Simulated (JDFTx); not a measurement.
Set up this calculation in JDFTx 1.7.0 (patched build), as the native input.

| Quantity | Value |
| --- | --- |
| Task | single point |
| Functional | PBEsol |
| Potentials or basis | PseudoDojo-SR-PBEsol-0.4.1-standard with smoothed tails |
| Cutoff | 1143 eV |
| Density cutoff | 9143 eV |
| k mesh | 10 × 10 × 6 |
| Occupations | fermi-dirac, width 0.05 eV |
| Spin | no spin polarisation |
| Local potential set to -Z/r beyond | 6 bohr |
| Bands | 22 |
| Density cutoff over wavefunction cutoff | 8 |
| Max SCF steps | 100 |
| SCF threshold on the energy | 1e-09 Ha |
| Solver of the electrons | scf |
| Further solve for the empty bands | yes |

The system is Nb2N.

```xyz
3
Lattice="3.1574 0.0000 0.0000 -1.5787 2.7344 0.0000 0.0000 0.0000 4.8567" Properties=species:S:1:pos:R:3 pbc="T T T"
Nb    0.0000    1.8229    3.6308
Nb    1.5787    0.9115    1.2259
N     0.0000    0.0000    2.4283
```

The cell comes from a database or a generator and needn't be the stable form of this composition.

One way to write it, as run:

Nb2N.in

```
lattice \
    5.9666591744    -2.9833295871     0.0000000000 \
    0.0000000000     5.1672784207     0.0000000000 \
    0.0000000000     0.0000000000     9.1778196414
coords-type Lattice
ion Nb     0.3333333333     0.6666666667     0.7475800000 1
ion Nb     0.6666666667     0.3333333333     0.2524200000 1
ion N      0.0000000000     0.0000000000     0.5000000000 1

ion-species pseudo/Nb.upf
ion-species pseudo/N.upf
elec-cutoff 42 336
elec-ex-corr gga-PBEsol
kpoint-folding 10 10 6
elec-smearing Fermi 0.0018374661
elec-n-bands 22
electronic-SCF nIterations 100 energyDiffThreshold 1e-09
electronic-minimize nIterations 30 energyDiffThreshold 1e-7
converge-empty-states yes
forces-output-coords Cartesian

dump-name run.$VAR
dump End Ecomponents EigStats BandEigs Kpoints Forces Stress ElecDensity Dtot KEdensity
```

Potentials or basis: PseudoDojo-SR-PBEsol-0.4.1-standard with smoothed tails.

Run with:

```console
$ jdftx -c 1 -i Nb2N.in -o Nb2N.out
```

It gave:

| Item | Value |
| --- | --- |
| Pressure | -10.0 GPa |
| Largest force | 0.474 eV/Å |
| Band gap on the k mesh | none (metal or under the smearing width) |
| Loewdin charges | Nb +0.36; N -0.56 e |

Run time: 5 min on 1 thread of Arm Neoverse V1, with other jobs on the host, peak memory 0.33 GiB.
